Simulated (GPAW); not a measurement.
# InPt3 (Yixunite) (Pm-3m) in GPAW: further runs, part 2 of 2

GPAW 26.7.0. The steps go on from the part before.

## Step 4: Relaxation of cell and atoms, PBEsol, target pressure 30 GPa, at which the enthalpy is minimised

Contents of run.py:

```python
from ase import Atoms
from ase.filters import FrechetCellFilter
from ase.io import write
from ase.optimize import BFGS
from ase.units import GPa
from gpaw import GPAW, PW, setup_paths

setup_paths.insert(0, '.')

atoms = Atoms(['Pt', 'Pt', 'Pt', 'In'],
              cell=[[3.988, 0.0, 0.0],
                    [0.0, 3.988, 0.0],
                    [0.0, 0.0, 3.988]],
              scaled_positions=[[0.5, 0.0, 0.5],
                                [0.0, 0.5, 0.5],
                                [0.5, 0.5, 0.0],
                                [0.0, 0.0, 0.0]],
              pbc=True)

calc = GPAW(mode=PW(600),
            xc='PBEsol',
            kpts={'size': (6, 6, 6), 'gamma': True},
            occupations={'name': 'fermi-dirac', 'width': 0.05},
            nbands=51,
            convergence={'density': 1e-05, 'forces': 0.0001},
            maxiter=150,
            txt='gpaw.txt')
atoms.calc = calc
opt = BFGS(FrechetCellFilter(atoms, scalar_pressure=30 * GPa), trajectory='relax.traj', logfile='-')
done = opt.run(fmax=0.02, steps=60)
calc.write('gs.gpw')
write('result.traj', atoms)
print('Converged:', done)
print('Cell:', atoms.cell.cellpar().round(4))
print('Volume:', round(atoms.get_volume(), 4))
print(atoms.get_scaled_positions().round(5))
```

Potentials or basis: PAW data sets generated in the run's folder for this functional, pw.

Started as:

```sh
> gpaw-setup -f PBEsol In Pt
> OMP_NUM_THREADS=1 python run.py
```

gpaw.txt:

```text
__  _  _
 | _ |_)|_||  |
 |__||  | ||/\| - 26.7.0

Input parameters:
  mode=PW(ecut=600.0),
  convergence={'density': 1e-05, 'forces': 0.0001},
  kpts=MonkhorstPack(size=(6, 6, 6), gamma=True),
  maxiter=150,
  nbands=51,
  occupations=Occupations(name='fermi-dirac', width=0.05),
  xc=XC(name='PBEsol')

Diagonalizing LCAO Hamiltonian
Converting LCAO to pw mode
   .---------.
  /|         |
 * |         |
 | |         |
 |Pt         |
 | .--Pt-----.
 |/    Pt   /
 In--------*

Atoms  # Å, Bohr magnetons
|   | symbol |        x |        y |        z |    initial magnetic moments |
|---|--------|----------|----------|----------|-----------------------------|
| 0 |     Pt | 1.994000 | 0.000000 | 1.994000 | ( 0.0000,  0.0000,  0.0000) |
| 1 |     Pt | 0.000000 | 1.994000 | 1.994000 | ( 0.0000,  0.0000,  0.0000) |
| 2 |     Pt | 1.994000 | 1.994000 | 0.000000 | ( 0.0000,  0.0000,  0.0000) |
| 3 |     In | 0.000000 | 0.000000 | 0.000000 | ( 0.0000,  0.0000,  0.0000) |

Unit cell  # Å
| periodic |        x |        y |        z |  lengths |    angles |
|----------|----------|----------|----------|----------|-----------|
|      yes | 3.988000 | 0.000000 | 0.000000 | 3.988000 | 90.000000 |
|      yes | 0.000000 | 3.988000 | 0.000000 | 3.988000 | 90.000000 |
|      yes | 0.000000 | 0.000000 | 3.988000 | 3.988000 | 90.000000 |
[... 249 lines left out ...]
Stress tensor  # eV/Ang^3
|         x |         y |         z |
|-----------|-----------|-----------|
[... 851 lines left out ...]
|  0.000000 | -0.185224 |  0.000000 |
|  0.000000 |  0.000000 | -0.185224 |

Forces  # eV/Ang
|        x |       y |        z |
|----------|---------|----------|
|  0.00000 | 0.00000 | -0.00000 |  # Pt   0
| -0.00000 | 0.00000 |  0.00000 |  # Pt   1
|  0.00000 | 0.00000 |  0.00000 |  # Pt   2
| -0.00000 | 0.00000 |  0.00000 |  # In   3

Interpolating wave functions to new cell

         Pt
            Pt
              Pt
       In

Atoms  # Å, Bohr magnetons
|   | symbol |         x |         y |         z |    initial magnetic moments |
|---|--------|-----------|-----------|-----------|-----------------------------|
| 0 |     Pt |  1.929679 |  0.000000 |  1.929679 | ( 0.0000,  0.0000,  0.0000) |
| 1 |     Pt |  0.000000 |  1.929679 |  1.929679 | ( 0.0000,  0.0000,  0.0000) |
| 2 |     Pt |  1.929679 |  1.929679 | -0.000000 | ( 0.0000,  0.0000,  0.0000) |
| 3 |     In | -0.000000 | -0.000000 | -0.000000 | ( 0.0000,  0.0000,  0.0000) |

Unit cell  # Å
| periodic |        x |        y |         z |  lengths |    angles |
|----------|----------|----------|-----------|----------|-----------|
|      yes | 3.859358 | 0.000000 |  0.000000 | 3.859358 | 90.000000 |
|      yes | 0.000000 | 3.859358 | -0.000000 | 3.859358 | 90.000000 |
|      yes | 0.000000 | 0.000000 |  3.859358 | 3.859358 | 90.000000 |

Number of symmetries: 48
Symmetry operations  # r_c * U_cc + t_c -> r_c
|    | kind |            matrix            |
|----|------|------------------------------|
|  0 |  E   |  1, 0, 0,  0, 1, 0,  0, 0, 1 |
|  1 |  σ   |  1, 0, 0,  0, 1, 0,  0, 0,-1 |
|  2 |  σ   |  1, 0, 0,  0, 0, 1,  0, 1, 0 |
|  3 |  C4  |  1, 0, 0,  0, 0, 1,  0,-1, 0 |
|  4 |  C4  |  1, 0, 0,  0, 0,-1,  0, 1, 0 |
|  5 |  σ   |  1, 0, 0,  0, 0,-1,  0,-1, 0 |
|  6 |  σ   |  1, 0, 0,  0,-1, 0,  0, 0, 1 |
|  7 |  C2  |  1, 0, 0,  0,-1, 0,  0, 0,-1 |
|  8 |  σ   |  0, 1, 0,  1, 0, 0,  0, 0, 1 |
[... 231 lines left out ...]
Stress tensor  # eV/Ang^3
|         x |         y |         z |
|-----------|-----------|-----------|
| -0.187218 |  0.000000 |  0.000000 |
|  0.000000 | -0.187218 |  0.000000 |
|  0.000000 |  0.000000 | -0.187218 |

Forces  # eV/Ang
|        x |        y |       z |
|----------|----------|---------|
|  0.00000 |  0.00000 | 0.00000 |  # Pt   0
| -0.00000 | -0.00000 | 0.00000 |  # Pt   1
|  0.00000 |  0.00000 | 0.00000 |  # Pt   2
|  0.00000 |  0.00000 | 0.00000 |  # In   3

# Writing to gs.gpw (mode='')
```

Results:

```yaml
Free_energy: -26.1052 eV
Relaxed_volume: 14.37 Å³/atom
Relaxed_cell: a = 3.859 Å, b = 3.859 Å, c = 3.859 Å, α = 90.00°, β = 90.00°, γ = 90.00°
Space_group_after_relaxing_to_0.05_Å: Pm-3m (No. 221)
Energy_change_on_relaxing_the_enthalpy_is_what_falls: +129.9 meV/atom
Ionic_steps: 5
Pressure_after_relaxing: 30.0 GPa
Band_gap_on_the_k_mesh: none (metal or under the smearing width)
```

Step by step:
```csv
step,energy change (eV),largest force (eV/Å),pressure (GPa),volume (Å³)
1,0.0000,0.0000,0.75,63.43
2,0.0547,0.0000,8.49,61.49
3,0.6298,0.0000,33.69,56.93
4,0.5103,0.0000,29.68,57.53
5,0.5195,0.0000,30.00,57.48
```

Final structure:
```
Pt In
1.0
     3.85936    0.00000    0.00000
     0.00000    3.85936    0.00000
     0.00000    0.00000    3.85936
Pt In
3 1
Direct
  0.50000 0.00000 0.50000
  0.00000 0.50000 0.50000
  0.50000 0.50000 0.00000
  0.00000 0.00000 0.00000
```

Caveat: the real-space grid changes only in steps as the cell moves.

## Step 5: Overview

| cell | target pressure | gap on the mesh (eV) | pressure (GPa) |
| --- | --- | --- | --- |
| relaxed to 10 GPa | 10 GPa | none | 10.0 |
| relaxed to 20 GPa | 20 GPa | none | 19.9 |
| relaxed to 30 GPa | 30 GPa | none | 30.0 |

Alike in all rows: task relaxation of cell and atoms; level PBEsol; potentials or basis PAW data sets generated in the run's folder for this functional, pw; no spin polarisation; k mesh 6 × 6 × 6; cutoff (eV) 600; smearing fermi-dirac 0.05 eV.

Caveats: the real-space grid changes only in steps as the cell moves.

Total energies depend on the potentials used, so only differences within one code and one set of settings carry meaning.
